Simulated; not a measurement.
# Gradients around a point defect in BAs with Mn replacing B

Defect: Mn replacing B, neutral cell, 54 atoms; a supercell of BAs (zinc blende type, F-43m) built from a structure deposited in the COD, with the ions relaxed around the defect (PBE).

Space group F-43m (No. 216); a = 14.3310 Å.

| site | Wyckoff | site symmetry | x | y | z |
| --- | --- | --- | --- | --- | --- |
| Mn | 4a | -43m | 0.0000 | 0.0000 | 0.0000 |
| B2 | 48h | ..m | 0.1680 | 0.0004 | 0.1680 |
| B5 | 16e | .3m | 0.3334 | 0.8334 | 0.1666 |
| B9 | 16e | .3m | 0.6665 | 0.6665 | 0.3335 |
| B15 | 24f | 2.mm | 0.5000 | 0.6667 | 0.5000 |
| As28 | 16e | .3m | 0.0889 | 0.9110 | 0.0889 |
| As29 | 24g | 2.mm | 0.2500 | 0.9167 | 0.2500 |
| As33 | 48h | ..m | 0.5832 | 0.7499 | 0.4168 |
| As41 | 16e | .3m | 0.4167 | 0.5833 | 0.4167 |
| As54 | 4c | -43m | 0.7500 | 0.2500 | 0.7500 |

One atom of each set is listed; the run and its k-mesh use a cell of 54 atoms with edges of 10.13, 10.13, 10.13 Å.

Method: Kohn–Sham DFT, PBE, plane waves and PAW, scalar-relativistic, collinear spin, 420 eV cutoff, Γ-centred 2×2×2 k-points, Fermi–Dirac smearing 0.01 eV. Start moments as typed (μB): 4 on each Mn, none on the rest.

V_zz is the principal component of the electric field gradient with the largest magnitude, η = (V_xx − V_yy)/V_zz and C_Q = eQV_zz/h.

Moments used: Q(55Mn) = 330.0 mb; Q(75As) = 311.0 mb; Q(11B) = 40.59 mb.

Problem. What gradients do the nuclei at and around the defect feel?

Solution. The start moments die out, and the cell ends without spin.

| site | atoms alike | distance (Å) | V_zz (10²¹ V/m²) | η | C_Q (MHz) |
| --- | --- | --- | --- | --- | --- |
| Mn | 1 | 0.00 | <0.005 | – | ≈0 |
| As28 | 4 | 2.21 | -9.55 | 0.00 | -71.8 |
| B2 | 12 | 3.41 | 0.038 | 0.79 | 0.038 |
| As33 | 12 | 3.96 | 0.54 | 0.35 | 4.10 |
| B15 | 6 | 4.78 | -0.011 | 0.50 | -0.011 |
| As29 | 6 | 5.21 | 0.58 | 0.70 | 4.37 |
| B9 | 4 | 5.85 | 0.018 | 0.00 | 0.018 |
| As41 | 4 | 6.21 | 0.13 | 0.00 | 0.957 |

The nearest sites are listed, then the nearest (where missing) and the farthest of each element: 8 of 10 sites, with |V_zz| up to 0.020 on the others.

In the pure host every site is cubic and has no gradient, so all of these come from the defect and its images; values under about 0.05 can also be noise of the relaxation.

The impurity has 4 As at 2.21 Å.

The defect repeats with the cell of 54 atoms, so it feels its images. As29, B9 and As41 lie about as near to a second image as to the first, so V_zz and η there (zeros too) aren't those beside a lone defect. The centre was started off its lattice site, so that it could distort. With a gap of 0.4 eV on this mesh, small gradients can still move by 0.1 × 10²¹ V/m² or more as the k-mesh gets denser.

The relaxation (4 steps) took 6.6 min of wall time (26 min of CPU time) and 5.8 GiB at its peak, on 4 threads of Arm Neoverse V2 (aarch64; 8 cores open to the job, memory cap 10.0 GiB, no GPU), a shared host with a load of 0.4 a core.
